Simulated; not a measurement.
The system is Li2Se.

```
Se Li
1.0
     0.00000    3.00250    3.00250
     3.00250    0.00000    3.00250
     3.00250    3.00250    0.00000
Se Li
1 2
Direct
  0.00000 0.00000 0.00000
  0.75000 0.75000 0.75000
  0.25000 0.25000 0.25000
```

- Program: an electronic-structure code
- Task: relaxation of cell and atoms
- Functional: PBE
- Dispersion: D3(BJ)
- Potentials or basis: built-in PAW
- Cutoff: 420 eV (not typed: the program's choice for these potentials)
- k mesh: 8 × 8 × 8
- Occupations: fermi-dirac, width 0.05 eV
- Spin: no spin polarisation

At the start: volume 18.05 Å³/atom.

Task: Where does the relaxation end?

Result: It ends after 4 steps and the volume is 16.73 Å³/atom (-7.3 %); space group Fm-3m (No. 225, to 0.05 Å).

Step by step:
```
step  energy change (eV)  largest force (eV/Å)  volume (Å³)
   1              0.0000                0.0000        54.14
   2             -0.0322                0.0000        50.61
   3             -0.0326                0.0000        50.19
   4             -0.0324                0.0000        50.19
```

Final structure:
```
Se Li
1.0
     0.00000    2.92773    2.92773
     2.92773    0.00000    2.92773
     2.92773    2.92773    0.00000
Se Li
1 2
Direct
  0.00000 0.00000 0.00000
  0.75000 0.75000 0.75000
  0.25000 0.25000 0.25000
```

Caveat: the plane-wave basis is chosen anew once the cell has moved, so the energies of steps on either side of that aren't comparable.

Time and hardware: the PBE+D3(BJ) cell relaxation behind this (3 atoms in its input) needed 3.3 s on 2 threads of Arm Neoverse V2, with a peak memory of 0.33 GiB. Command: `dft run input.yaml --threads 2 --pin off --max-ram 5632MiB --backend cpu --events-out ev --progress --plain --runs-dir out`. The host was shared with other jobs. The program was a development build.
